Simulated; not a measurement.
# LuPO4 — electric field gradients

The cell is an entry of the Crystallography Open Database (COD) (listed for 1073 K), ions relaxed with PBE at fixed cell.

Space group I4_1/amd:1 (No. 141); a = 6.8214, c = 5.9893 Å.

| site | Wyckoff | site symmetry | x | y | z |
| --- | --- | --- | --- | --- | --- |
| Lu | 4a | -4m2 | 0.0000 | 0.5000 | 0.2500 |
| P | 4b | -4m2 | 0.0000 | 0.0000 | 0.5000 |
| O | 16h | .m. | 0.0000 | 0.1770 | 0.3372 |

One atom of each set is listed; the run and its k-mesh use a cell of 12 atoms with edges of 5.68, 5.68, 5.68 Å.

Computed with an electronic-structure code: DFT, r2SCAN, plane waves and PAW, scalar-relativistic, 500 eV cutoff, Γ-centred 5×5×5 k-points, Fermi–Dirac smearing 0.02 eV.

Conventions: |V_zz| ≥ |V_yy| ≥ |V_xx|, η = (V_xx − V_yy)/V_zz, C_Q = eQV_zz/h. ν_Q = 3|C_Q|/[2I(2I − 1)].

¹⁷⁵Lu: I = 7/2, Q = 3490 mb; O-17: I = 5/2, Q = -25.58 mb. Q values from Pyykkö, Mol. Phys. 116, 1328 (2018).

(1) Give the quadrupolar parameters of the distinct sites.

Results:

(1) 

```
site  atoms                         first shell  C_Q (MHz)     η  ν_Q (MHz)
  Lu      2                  8 O at 2.26–2.35 Å       -263  0.00       18.8
   O      8  1 P at 1.55 Å, 2 Lu at 2.26–2.35 Å      -5.88  0.18      0.882
```

An axis of threefold or higher order runs through Lu, so V_zz lies along it and η is zero. At O V_zz points along its shortest bond, to P (within 4°).

P has no stable isotope with a ground-state quadrupole moment in the table, so these sites are left out.

The largest force is 0.5 eV/Å, so the atoms aren't at the calculated equilibrium and relaxing them would move these values. Without spin–orbit coupling the gradients at and beside Lu can be off by some per cent, at some sites by more.

The run took 31 s of wall time (31 s of CPU time) and 0.88 GiB at its peak, on 1 thread of Arm Neoverse V2 (aarch64; 8 cores open to the job, memory cap 2.5 GiB, no GPU), a shared host with a load of 0.6 a core.
